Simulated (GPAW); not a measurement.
Runs of GPAW 26.7.0 on CdTe. Symmetry: P6_3mc, No. 186, hexagonal system. Conventional cell: a = 4.633 Å, b = 4.633 Å, c = 7.602 Å, α = 90.00°, β = 90.00°, γ = 120.00°. Around Te (site symmetry 3m) lie 4 Cd at 2.84 to 2.85 Å. Around Cd (site symmetry 3m) lie 4 Te at 2.84 to 2.85 Å. Measurements of this composition are mostly on another form, of space group No. 216.

```csv
task,level,potentials or basis,cutoff (eV),smearing,maxiter,convergence,response ecut,response k mesh,response bands,gap on the mesh (eV),pressure (GPa),largest force (eV/Å)
single point,LDA,"the program's PAW data sets (release 1.2.1) made for this functional, pw",450,fermi-dirac 0.05 eV,120,default,-,-,-,0.43,-3.7,0.01
dielectric tensor,LDA,"the program's PAW data sets (release 1.2.1) made for this functional, pw",450,fermi-dirac 0.001 eV,150,-,80 eV,11 × 11 × 6,58,0.43,-,-
dielectric tensor,PBEsol,"PAW data sets generated in the run's folder for this functional, pw",450,fermi-dirac 0.001 eV,150,-,80 eV,11 × 11 × 6,58,0.58,-,-
single point,PBEsol,"PAW data sets generated in the run's folder for this functional, pw",450,fermi-dirac 0.05 eV,120,default,-,-,-,0.58,(a),0.01
```

Alike in all rows: no spin polarisation; cell as given; k mesh 6 × 6 × 3.

**Question.** Fill in the values left out.

**Answer.** (a) -2.2.

Caveats: spin-orbit coupling is left out, which moves the levels of the heavy elements; the cutoff is short for stress and forces, so pressures can be off by a GPa or more (some runs); the dielectric constant isn't converged in the k mesh (some runs); the gap is small at this level, which inflates the dielectric constant (some runs); the long-wavelength limit can be off by several per cent where d states take part (some runs); an odd mesh through Γ misses points on the zone boundary, where band edges often lie (some runs).

A k mesh can miss the band edges, and the runs leave out spin-orbit coupling on Cd, Te.

Cost: 4 timed runs behind this (inputs of 4 atoms) took 23 s to 13 min of wall time each, on one thread of various Arm Neoverse and Intel Xeon processors. Among them: PBEsol single point, 23 s; LDA single point, 25 s. This isn't a like-for-like benchmark. The hosts were shared, so the times are rough.
